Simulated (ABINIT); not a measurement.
MnO:

```
Mn O
1.0
     0.00000    2.22391    2.22391
     2.22391    0.00000    2.22391
     2.22391    2.22391    0.00000
Mn O
1 1
Direct
  0.00000 0.00000 0.00000
  0.50000 0.50000 0.50000
```

The cell is a database's computed one.

* Program: ABINIT 10.8.3 (patched build)
* Task: relaxation of cell and atoms
* Functional: LDA
* Potentials or basis: PseudoDojo NC SR LDA v0.4.1 standard
* Cutoff: 1306 eV
* k mesh: 8 × 8 × 8
* Occupations: fermi-dirac, width 0.05 eV
* Spin: collinear spin, ferromagnetic start
* Starting moments: [4.0, 0.0] μB

At the start: pressure -16.0 GPa; volume 11.00 Å³/atom.

Question: Where does the relaxation end?

Answer: Over 7 steps the energy falls by 90.6 meV/atom and the volume is 9.31 Å³/atom (-15.4 %); space group Fm-3m (No. 225, to 0.05 Å); moment 3.99 μB per cell.

Step by step:
```csv
step,energy change (eV),largest force (eV/Å),pressure (GPa),volume (Å³)
1,0.0000,0.0000,-16.00,22.00
2,-0.0879,0.0000,-10.32,20.94
3,-0.1701,0.0000,-4.79,19.33
4,-0.1759,0.0000,3.98,18.18
5,-0.1811,0.0000,-0.43,18.67
6,-0.1812,0.0000,-0.05,18.62
7,-0.1812,0.0000,0.00,18.62
```

Final structure:
```xyz
2
Lattice="0.0000 2.1036 2.1036 2.1036 0.0000 2.1036 2.1036 2.1036 0.0000" Properties=species:S:1:pos:R:3 pbc="T T T"
Mn    0.0000    0.0000    0.0000
O     2.1036    2.1036    2.1036
```

Caveat: the volume moved by over 15 %; a cell with one magnetic atom can't hold antiferromagnetic order, which such compounds often take.

Time and hardware: a run of the LDA cell relaxation behind this (2 atoms in its input) took 12 min (wall time) on one thread of Arm Neoverse V2. Launch command: `abinit run.abi > log 2>&1`. The host was shared with other jobs.
